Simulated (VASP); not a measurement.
# ZnCu2SnS4 (I-4) in VASP: a series of runs, part 2 of 2

VASP 6.6.1. The steps go on from the part before.

## Step 4: Band structure, r2SCAN

INCAR reads:

```
SYSTEM = ZnCu2SnS4
PREC = Accurate ; ENCUT = 520
EDIFF = 1E-6 ; ISMEAR = 0
SIGMA = 0.03 ; LREAL = .FALSE.
LASPH = .TRUE. ; NELM = 80
ALGO = Normal ; ISIF = 2
LWAVE = .FALSE. ; LCHARG = .FALSE.
LMAXMIX = 4 ; METAGGA = R2SCAN
LMIXTAU = .TRUE. ; NBANDS = 46
KPAR = 4
```

KPOINTS reads:

```
Automatic mesh
0
G
  10 10 10
  0 0 0
```

POSCAR reads:

```
ZnCu2SnS4                               
1.0
   -2.6902781645      2.6902781738      5.3774036620
    2.6902781645     -2.6902781738      5.3774036620
    2.6902781738      2.6902781645     -5.3774036620
  Zn              Cu              Sn              S             
     1     2     1     4
Direct
     0.2500000000000000    0.7500000000000000    0.5000000000000000
     1.0000000000000000    1.0000000000000000    1.0000000000000000
     0.7500000000000000    0.2500000000000000    0.5000000000000000
     0.5000000000000000    0.5000000000000000    1.0000000000000000
     0.3705663334532039    0.8976937955304338    0.0086890794957681
     0.1023062044695662    0.1109952839653343    0.4728725379227772
     0.8890047160346657    0.3618772539574429    0.9913109205042319
     0.6381227460425571    0.6294336665467961    0.5271274620772228
```

KPOINTS_OPT is that of step 3.

The run is started by

```sh
cat potpaw_PBE.64/Zn/POTCAR potpaw_PBE.64/Cu/POTCAR potpaw_PBE.64/Sn_d/POTCAR potpaw_PBE.64/S/POTCAR > POTCAR
mpirun -np 4 vasp_std > vasp.out
```

It took 68 min on 4 MPI ranks of AMD EPYC 7R13 (Zen 3), shared host; peak memory 1.5 GiB.

The run converged. Its results:

| Item | Value |
| --- | --- |
| Free energy | -91.9284 eV |
| Pressure | 1.3 GPa |
| Largest force | 0.213 eV/Å |
| Band gap on the k mesh | 0.48 eV, direct |
| Band gap along the path | 0.48 eV, direct |

Forces in eV/Å, atoms in the order of the input:
```
Zn   0.000  0.000  0.000
Cu   0.000  0.000  0.000
Cu   0.000  0.000  0.000
Sn   0.000  0.000  0.000
S   -0.182  0.073 -0.083
S    0.073  0.182  0.083
S    0.182 -0.073 -0.083
S   -0.073 -0.182  0.083
```

Stress tensor (GPa, compression positive):
```
1.27 0.00 0.00
0.00 1.27 0.00
0.00 0.00 1.35
```

Levels at the corners of the path, in eV from the valence-band top:
```tsv
point	band 34	band 35	band 36	band 37	band 38	band 39
Γ	-0.06	-0.06	0.00	0.48	2.10	3.05
X	-0.78	-0.56	-0.44	0.79	2.69	3.40
X	-0.78	-0.56	-0.44	0.79	2.69	3.40
Y	-0.83	-0.74	-0.63	1.03	2.89	3.82
Y	-0.83	-0.74	-0.63	1.03	2.89	3.82
S	-1.14	-0.75	-0.63	1.69	2.62	3.37
S	-1.14	-0.75	-0.63	1.69	2.62	3.37
Γ	-0.06	-0.06	0.00	0.48	2.10	3.05
Γ	-0.06	-0.06	0.00	0.48	2.10	3.05
Z	-1.18	-0.94	-0.94	1.40	2.15	2.15
Z	-1.18	-0.94	-0.94	1.40	2.15	2.15
S1	-1.14	-0.75	-0.63	1.69	2.62	3.37
S1	-1.14	-0.75	-0.63	1.69	2.62	3.37
N	-1.22	-1.09	-0.54	1.81	3.34	3.58
N	-1.22	-1.09	-0.54	1.81	3.34	3.58
P	-0.83	-0.62	-0.62	1.02	3.20	3.35
P	-0.83	-0.62	-0.62	1.02	3.20	3.35
Y1	-0.83	-0.74	-0.63	1.03	2.89	3.82
Y1	-0.83	-0.74	-0.63	1.03	2.89	3.82
Z	-1.18	-0.94	-0.94	1.40	2.15	2.15
X	-0.78	-0.56	-0.44	0.79	2.69	3.40
P	-0.83	-0.62	-0.62	1.02	3.20	3.35
```

Caveat: the PAW data sets were made with another functional, which shifts forces and pressure a little; spin-orbit coupling is left out, which moves the levels of the heavy elements.

## Step 5: Band structure, TB-mBJ

POSCAR is that of step 4.

INCAR.step1 reads:

```
SYSTEM = ZnCu2SnS4
PREC = Accurate ; ENCUT = 520
EDIFF = 1E-5 ; ISMEAR = 0
SIGMA = 0.03 ; LREAL = .FALSE.
LASPH = .TRUE. ; NELM = 80
ALGO = Normal ; ISIF = 2
LWAVE = .TRUE. ; LCHARG = .FALSE.
LMAXMIX = 4 ; NBANDS = 46
KPAR = 4 ; GGA = PE
```

INCAR.step2 reads:

```
SYSTEM = ZnCu2SnS4
PREC = Accurate ; ENCUT = 520
EDIFF = 1E-6 ; ISMEAR = 0
SIGMA = 0.03 ; LREAL = .FALSE.
LASPH = .TRUE. ; NELM = 80
ALGO = Normal ; ISIF = 2
LWAVE = .FALSE. ; LCHARG = .FALSE.
LMAXMIX = 4 ; METAGGA = MBJ
NBANDS = 46 ; KPAR = 4
ISTART = 1
```

KPOINTS is that of step 4.

KPOINTS_OPT is that of step 4.

The run is started by

```sh
cat potpaw_PBE.64/Zn/POTCAR potpaw_PBE.64/Cu/POTCAR potpaw_PBE.64/Sn_d/POTCAR potpaw_PBE.64/S/POTCAR > POTCAR
cp INCAR.step1 INCAR
mpirun -np 4 vasp_std > vasp.out
cp INCAR.step2 INCAR
mpirun -np 4 vasp_std > vasp.out
```

Wall time 52 min (4 MPI ranks of AMD EPYC 7R13 (Zen 3), shared host); peak memory 1.6 GiB.

Results (log left out):

```yaml
Band_gap_on_the_k_mesh: 0.69 eV, direct
Band_gap_along_the_path: 0.69 eV, direct
```

Levels at the corners of the path, in eV from the valence-band top:
```csv
point,band 34,band 35,band 36,band 37,band 38,band 39
Γ,-0.06,-0.06,0.00,0.69,2.41,3.50
X,-0.60,-0.42,-0.34,0.86,3.11,3.58
X,-0.60,-0.42,-0.34,0.86,3.11,3.58
Y,-0.64,-0.55,-0.48,1.07,3.26,3.92
Y,-0.64,-0.55,-0.48,1.07,3.26,3.92
S,-0.86,-0.58,-0.48,1.65,2.91,3.52
S,-0.86,-0.58,-0.48,1.65,2.91,3.52
Γ,-0.06,-0.06,0.00,0.69,2.41,3.50
Γ,-0.06,-0.06,0.00,0.69,2.41,3.50
Z,-0.85,-0.73,-0.73,1.44,2.47,2.48
Z,-0.85,-0.73,-0.73,1.44,2.47,2.48
S1,-0.86,-0.58,-0.48,1.65,2.91,3.52
S1,-0.86,-0.58,-0.48,1.65,2.91,3.52
N,-0.93,-0.82,-0.39,1.74,3.50,3.73
N,-0.93,-0.82,-0.39,1.74,3.50,3.73
P,-0.66,-0.47,-0.45,1.02,3.54,3.56
P,-0.66,-0.47,-0.45,1.02,3.54,3.56
Y1,-0.64,-0.55,-0.48,1.07,3.27,3.92
Y1,-0.64,-0.55,-0.48,1.07,3.27,3.92
Z,-0.85,-0.73,-0.73,1.44,2.47,2.48
X,-0.60,-0.42,-0.34,0.86,3.11,3.58
P,-0.66,-0.47,-0.45,1.02,3.54,3.56
```

Caveat: the PAW data sets were made with another functional, which shifts forces and pressure a little; spin-orbit coupling is left out, which moves the levels of the heavy elements.

## Step 6: Overview

| level | spin | k mesh | gap on the mesh (eV) | pressure (GPa) |
| --- | --- | --- | --- | --- |
| PBEsol | off | 10 × 10 × 10 | 0.14 | 0.0 |
| PBEsol | SOC, no magnetisation | 6 × 6 × 6 | - | 0.0 |
| r2SCAN | off | 10 × 10 × 10 | 0.48 | 1.3 |
| TB-mBJ | off | 10 × 10 × 10 | 0.69 | - |

Alike in all rows: task band structure; potentials or basis VASP PAW PBE potentials, release 64 (Zn, Cu, Sn_d, S); cell as given; cutoff (eV) 520; smearing gaussian 0.03 eV.

On the cell as given the gap runs from 0.14 eV (PBEsol) to 0.69 eV (TB-mBJ). The pressure there spans 0.0 GPa (PBEsol) to 1.3 GPa (r2SCAN); a positive pressure means that this level wants a larger cell, a negative one a smaller.

Caveats: the PAW data sets were made with another functional, which shifts forces and pressure a little; spin-orbit coupling is left out, which moves the levels of the heavy elements (some runs).

Absolute energies hang on the potentials; compare differences alone.
